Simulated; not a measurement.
# Sensitivity of the gradients in K₃YF₆ to the input

This input was run with an electronic-structure code:

```yaml
crystal:
  lattice:
    - [6.2823363182, 0.0, 0.0]
    - [0.0, 6.56705088, 0.0]
    - [-6.0544918265, 0.0, 8.9185205542]
  atoms:
    - { symbol: K, position: [0.27629635, 0.05631752, 0.75685009] }
    - { symbol: K, position: [0.72370365, 0.55631752, 0.74314991] }
    - { symbol: K, position: [0.72370365, 0.94368248, 0.24314991] }
    - { symbol: K, position: [0.27629635, 0.44368248, 0.25685009] }
    - { symbol: K, position: [0.5, 0.0, 0.5] }
    - { symbol: K, position: [0.5, 0.5, 0.0] }
    - { symbol: "Y", position: [0.0, 0.5, 0.5] }
    - { symbol: "Y", position: [0.0, 0.0, 0.0] }
    - { symbol: F, position: [0.10556669, 0.06336328, 0.22587554] }
    - { symbol: F, position: [0.89443331, 0.56336328, 0.27412446] }
    - { symbol: F, position: [0.89443331, 0.93663672, 0.77412446] }
    - { symbol: F, position: [0.10556669, 0.43663672, 0.72587554] }
    - { symbol: F, position: [0.75202756, 0.26818671, 0.92350028] }
    - { symbol: F, position: [0.24797244, 0.76818671, 0.57649972] }
    - { symbol: F, position: [0.24797244, 0.73181329, 0.07649972] }
    - { symbol: F, position: [0.75202756, 0.23181329, 0.42350028] }
    - { symbol: F, position: [0.66954886, 0.67755286, 0.45011677] }
    - { symbol: F, position: [0.33045114, 0.17755286, 0.04988323] }
    - { symbol: F, position: [0.33045114, 0.32244714, 0.54988323] }
    - { symbol: F, position: [0.66954886, 0.82244714, 0.95011677] }
kpoints:
  mp_grid: { grid: [5, 4, 3] }
scf:
  occupations: { method: fermi_dirac, width: 0.02 }
  algorithm: density_mixing
hamiltonian:
  xc: pbe
  pseudopotentials: { kind: paw }
output:
  forces: true
  stress: true
  populations: true
  efg: { quadrupole_moments_barn: { K: 0.0603 }, contact_densities: true }
basis:
  ecutwfc: "14.7 Ry"
```

It converged. Of its output the block on the nuclei alone is shown, without the SCF iterations, energies, forces and stress (one atom of each set):

```
--- PAW observables at the nuclei: V_zz in 10²¹ V/m², potentials from the cell's mean, atoms counted from 1 ---
  atom   1  K  V_zz =    +1.197997   η = 0.9942   by run symmetry: allowed   C_q = +1.7467 MHz
            electrostatic potential = -2062.250289 V   contact ρ = 34766.637623 e/Å³
  atom   5  K  V_zz =    -1.078356   η = 0.1257   by run symmetry: allowed   C_q = -1.5723 MHz
            electrostatic potential = -2062.664160 V   contact ρ = 34766.894053 e/Å³
  atom   7  Y  V_zz =    +2.496910   η = 0.3359   by run symmetry: allowed
            electrostatic potential = -5708.548863 V   contact ρ = 443890.524129 e/Å³
  atom   9  F  V_zz =    +0.358805   η = 0.4259   by run symmetry: allowed
            electrostatic potential = -724.518396 V   contact ρ = 3133.402690 e/Å³
  atom  13  F  V_zz =    -0.496576   η = 0.4613   by run symmetry: allowed
            electrostatic potential = -724.529121 V   contact ρ = 3133.455296 e/Å³
  atom  17  F  V_zz =    -0.444565   η = 0.5201   by run symmetry: allowed
            electrostatic potential = -724.474614 V   contact ρ = 3133.443976 e/Å³
```

**Question.** Can these gradients be trusted, and how do they compare with a run on standard settings?

**Answer.** Not as converged values. Against the standard input the change is `basis.ecutwfc`: not typed → 14.7 Ry; `scf.algorithm`: not typed → density_mixing. A site carries the number of its first atom; V_zz in 10²¹ V/m².

```tsv
site	atom	V_zz standard	η standard	V_zz here	η here
K1	1	-1.49	0.92	1.20	0.99
K5	5	-1.28	0.14	-1.08	0.13
Y	7	2.28	0.36	2.50	0.34
F9	9	0.87	0.56	0.36	0.43
F13	13	1.02	0.85	-0.50	0.46
F17	17	-0.79	0.62	-0.44	0.52
```

The largest change of V_zz along a kept axis is on F9, from 0.87 to 0.36. In per cent, |V_zz| changes by -16 on K, +9 on Y, -59 to -44 on F (all sites that start above 0.5, bar those whose gradient vanishes or changes sign or whose main axis turns by over 40°). On F17 V_xx and V_yy change places (or their axes turn by over 50°), so the two values of η hide a larger change. On K1, F13 the largest principal value lies along another axis in the second run, so the two V_zz can't be compared directly. At these positions the changed run has forces up to 0.6 eV/Å, so its atoms aren't at their own equilibrium. SCF iterations: 7 and 9. New warnings: cutoff below recommended. In the changed run the cutoff of 200 eV lies below the one recommended for these PAW files, so its values aren't converged ones.

On the reference run: Without spin–orbit coupling (the program notes it for Y) the gradients can shift by some per cent, and by up to a factor of two, as the program warns.

Time and hardware: of two timed runs behind this (inputs of 20 atoms), the shorter took 37 s of wall time and the longer 95 s, on one thread of Arm Neoverse V1. Launch command: `dft run input.yaml --threads 1 --pin off --max-ram 2560MiB --backend cpu --events-out ev --progress --plain --runs-dir out`. The hosts were shared, and the program was a development build.
